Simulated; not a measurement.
Relax this structure to zero stress and force, keeping its symmetry:

```yaml
crystal:
  lattice:
    - [3.08000, 0.00000, 0.00000]
    - [0.00000, 3.08000, 0.00000]
    - [0.00000, 0.00000, 3.08000]
  atoms:
    - { symbol: Ti, position: [0.50000, 0.50000, 0.50000] }
    - { symbol: Os, position: [0.00000, 0.00000, 0.00000] }
```

Level of theory: DFT PBE, scalar-relativistic, plane waves, PAW.

Cutoff 420 eV; k points 14×14×14 on the computed 2-atom cell (Γ-centred); Gaussian smearing, width 0.10 eV; no spin polarisation.

Question: What does it relax to?

Answer: The volume rises by 0.21 Å³/atom to 14.82 Å³/atom, and the energy falls by 2.4 meV/atom. Final structure:
```
CELL_PARAMETERS angstrom
3.09475 0.00000 0.00000
0.00000 3.09475 0.00000
0.00000 0.00000 3.09475
ATOMIC_POSITIONS crystal
Ti 0.50000 0.50000 0.50000
Os 0.00000 0.00000 0.00000
```

Course of the relaxation (steps run on the plane waves of an earlier cell, and the basis is chosen afresh near the end, so energy and pressure can step there; trial steps that raised the energy were taken back; energies are free energies):

| step | E − E_final (meV/atom) | P (GPa) | V (Å³/atom) |
| --- | --- | --- | --- |
| 1 | 2.4 | 3.63 | 14.61 |
| 2 | 3.4 | -4.04 | 15.07 |
| 3 | 0.1 | -0.10 | 14.83 |
| 4 | 0.1 | 0.00 | 14.82 |
| 5 | 0.0 | -0.01 | 14.82 |

Spin–orbit coupling is left out, which can shift energies with elements as heavy as these.

Timing: a run of the PBE cell relaxation behind this (2 atoms in its input) took 5.6 s (wall time) on 4 threads of Arm Neoverse V1, with a peak memory of 0.39 GiB. Launch command: `dft run input.yaml --threads 4 --pin off --max-ram 11264MiB --backend cpu --events-out ev --progress --plain --runs-dir out`. The host was shared, and the program was a development build.
